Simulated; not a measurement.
Input and command of a calculation (plane waves; scalar-relativistic PAW potentials unless the input names others):

```yaml
crystal:
  lattice:
    - [4.0336332968, 0.0, 0.0]
    - [0.0, 4.0336332968, 0.0]
    - [0.0, 0.0, 4.0336332968]
  atoms:
    - { symbol: Sc, position: [0.0, 0.0, 0.0] }
    - { symbol: B, position: [0.5, 0.5, 0.5] }
    - { symbol: Rh, position: [0.0, 0.5, 0.5] }
    - { symbol: Rh, position: [0.5, 0.0, 0.5] }
    - { symbol: Rh, position: [0.5, 0.5, 0.0] }
kpoints:
  mp_grid: { grid: [10, 10, 10] }
hamiltonian:
  xc: lda
scf:
  occupations: { method: gaussian, width: 0.1 }
  eigensolver: { kind: davidson }
output:
  forces: true
  eigenvalues: true
  stress: true
```

```bash
dft run input.yaml --threads 1 --pin off --max-ram 2560MiB --backend cpu --events-out ev --progress --plain --runs-dir out
```

Abridged log:
```
Pseudopotentials: kind: paw
Pseudopotential: Sc, paw, valence charge 11, recommended cutoff 420 eV (normal)
Pseudopotential: B, paw, valence charge 3, recommended cutoff 420 eV (normal)
Pseudopotential: Rh, paw, valence charge 17, recommended cutoff 420 eV (normal)
Functional definition: SPW92
Crystal: 5 atoms, lattice volume = 65.628 Å³
Basis set: ecut = 420 eV, 1309 PW (Γ)
Bands: 39, of which v1, the nominal top of the filled ones, is band 33 counted from 1 (32 counted from 0)
Symmetry: 48 space group operations
Space group: Pm-3m (ITA 221), of the structure as read, at distance tolerance 4.0e-5 Å
k-points: 56 of 1000
Initial density: superposition of atomic densities (neutral atoms: chi_scale 0, normalization atom), corrected by the library's trained network
Initial wavefunctions: pseudopotential atomic-orbital guess
Functional: x = slater, c = lda
SCF iter   1: F=—  HF=-21078.567261 eV  |F-HF|=—  |Δ(HF+E_count)|=         —  Δρ=1.10e-2  dr2=1.01e-1  ethr=1.77e-3  ⟨swp⟩=4.9  Hψ=8430  notcnv=0
SCF iter   2: F=—  HF=-21078.556004 eV  |F-HF|=—  |Δ(HF+E_count)|=   1.13e-2  Δρ=5.47e-3  dr2=2.89e-2  ethr=1.56e-4  ⟨swp⟩=2.1  Hψ=4047  notcnv=0
SCF iter   3: F=—  HF=-21078.552437 eV  |F-HF|=—  |Δ(HF+E_count)|=   3.57e-3  Δρ=1.03e-3  dr2=1.27e-3  ethr=1.92e-6  ⟨swp⟩=2.9  Hψ=8625  notcnv=0
SCF iter   4: F=—  HF=-21078.552148 eV  |F-HF|=—  |Δ(HF+E_count)|=   2.89e-4  Δρ=3.36e-4  dr2=1.89e-4  ethr=1.92e-6  ⟨swp⟩=3.1  Hψ=4243  notcnv=0
SCF iter   5: F=—  HF=-21078.552120 eV  |F-HF|=—  |Δ(HF+E_count)|=   2.78e-5  Δρ=9.95e-5  dr2=4.42e-6  ethr=2.90e-7  ⟨swp⟩=3.7  Hψ=4428  notcnv=0
SCF iter   6: F=—  HF=-21078.552120 eV  |F-HF|=—  |Δ(HF+E_count)|=   2.81e-7  Δρ=2.01e-5  dr2=1.81e-7  ethr=6.80e-9  ⟨swp⟩=3.9  Hψ=5448  notcnv=0
SCF iter   7: F=-21078.552120 eV  HF=-21078.552120 eV  |F-HF|=1.83e-8  |Δ(HF+E_count)|=   4.24e-8  Δρ=6.35e-6  dr2=2.41e-8  ethr=2.78e-10  ⟨swp⟩=3.1  Hψ=4609  notcnv=0
SCF 1 converged in 7 iterations: F = -21078.552120 eV  dr2 = 2.41e-8
  Residual-converged pass: ⟨swp⟩=3.0  Hψ=5166  notcnv=0  max |occ|·‖R‖ = 6.2e-6 eV (tolerance 6.7e-6 eV) dr2=2.48e-8  dr2_onsite=2.74e-9  max |Δocc| = 3.0e-9
SCF converged after 7 iterations
Free energy (F): -21078.552120 eV
Harris-Foulkes:  -21078.552120 eV  (|F-HF|=1.83e-8)
Internal energy: -21078.536348 eV  (E = F + TS)
E sigma→0 (E₀):  -21078.544234 eV
Entropy (-TS):   -0.015771 eV (-3.154 meV/atom)
Fermi energy:    18.244612 eV
--- Forces (eV/Å), atoms counted from 1 ---
  atom   1  Sc     0.00000000     0.00000000     0.00000000
  atom   2  B      0.00000000     0.00000000     0.00000000
  atom   3  Rh     0.00000000     0.00000000     0.00000000
  atom   4  Rh     0.00000000     0.00000000     0.00000000
  atom   5  Rh     0.00000000     0.00000000     0.00000000
--- Stress (GPa, compression-positive) ---
        0.859975       0.000000       0.000000
        0.000000       0.859975       0.000000
        0.000000       0.000000       0.859975
  P = ⅓ Tr σ = 0.8600 GPa (8.600 kbar)
```

Apart from outputs and empty bands, the input differs from a reference run on usual settings in scf.eigensolver.kind: not typed → "davidson"; hamiltonian.xc: "pbe" → "lda"; basis.ecutwfc: 420 → not typed. The reference, at the same geometry (not necessarily relaxed), gave pressure 14.06 GPa, largest force 0.000 eV/Å, no gap on the mesh. This run converged in 7 SCF iterations (reference: 6) with a total energy on another zero, pressure 0.86 GPa, largest force 0.000 eV/Å, no gap on the mesh.

The run took 18 s on 1 thread of Arm Neoverse N1, on a shared host, peak memory 0.37 GiB.